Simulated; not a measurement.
**How far is PAW off for HfRu?**

```yaml
crystal:
  lattice:
    - [3.22500, 0.00000, 0.00000]
    - [0.00000, 3.22500, 0.00000]
    - [0.00000, 0.00000, 3.22500]
  atoms:
    - { symbol: Hf, position: [0.00000, 0.00000, 0.00000] }
    - { symbol: Ru, position: [0.50000, 0.50000, 0.50000] }
```

Atoms are numbered in the order listed.

The cell is COD entry 1523508, as deposited and not checked against the literature; nothing was relaxed.

Spin–orbit coupling is left out, though it moves levels of the heavy atoms by tenths of an eV or more.

Methods: DFT, r2SCAN, PAW with the program's default frozen-core files, scalar-relativistic; DFT, r2SCAN, all-electron LAPW, scalar-relativistic.

For PAW: a Γ-centred 11×11×11 k mesh, Fermi–Dirac smearing of 0.08 eV, cutoff 500 eV, no spin polarisation; the PAW files were made with PBE, and the program remakes their frozen cores for this functional. LAPW targets a basis error of 0.5 meV/atom. The runs share mesh, smearing and spin set-up. Plane-wave (PAW) pressures include the program's estimate of the Pulay term.

Stress and pressure are positive in compression.

Levels count from the Fermi level.

```
                      quantity     PAW    LAPW
                pressure (GPa)    1.16    1.13
highest filled level at R (eV)  -1.882  -1.881
  lowest empty level at R (eV)   0.272   0.272
highest filled level at Γ (eV)  -1.749  -1.748
  lowest empty level at Γ (eV)   2.388   2.387
```

PAW's pressure differs from the LAPW value by +0.03 GPa.

Of two timed runs behind this (inputs of 2 atoms), the shorter took 4.5 s of wall time and the longer 14 s, on one thread of AMD EPYC 9R45 (Zen 5). Launch command: `dft run input.yaml --threads 1 --pin off --max-ram 2048MiB --backend cpu --events-out ev --progress --plain --runs-dir out`. The hosts were shared with other jobs. The program was a development build.
